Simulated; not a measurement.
Level of theory: DFT PBEsol, scalar-relativistic, plane waves, PAW. All cells share a 420 eV cutoff and Γ-centred k meshes spaced at most 0.3 Å⁻¹ (0.19 for metals, 2π included).

Temperature and zero-point effects are left out. Larger cells and other orderings weren't all tried, so the list isn't exhaustive. For metals, differences of a few meV/atom aren't resolved. No run is spin-polarised.

14 distinct structures were compared, and only named types are asked about.

Question: Which is lower for Mg, the simple cubic or the beta-tin structure, and by how much?

Answer: The beta-tin structure, by 119 meV/atom. It takes 25.1 Å³/atom against 26.9.

Question: Which is lower for Mg, the hcp or the simple hexagonal structure, and by how much?

Answer: The hcp structure, by 237 meV/atom. It takes 22.5 Å³/atom against 25.0.

Question: Which is lower for Mg, the omega or the dhcp structure, and by how much?

Answer: The dhcp structure, by 53 meV/atom. It takes 22.6 Å³/atom against 22.8.

Time and hardware: 28 of the runs behind this (PBEsol cell relaxation) took 2.3 s to 8.2 min of wall time each (median 34 s), on 1 to 4 threads of various AMD EPYC, Arm Neoverse and Intel Xeon processors (where recorded). Some hosts were shared with other jobs. The program was a development build.
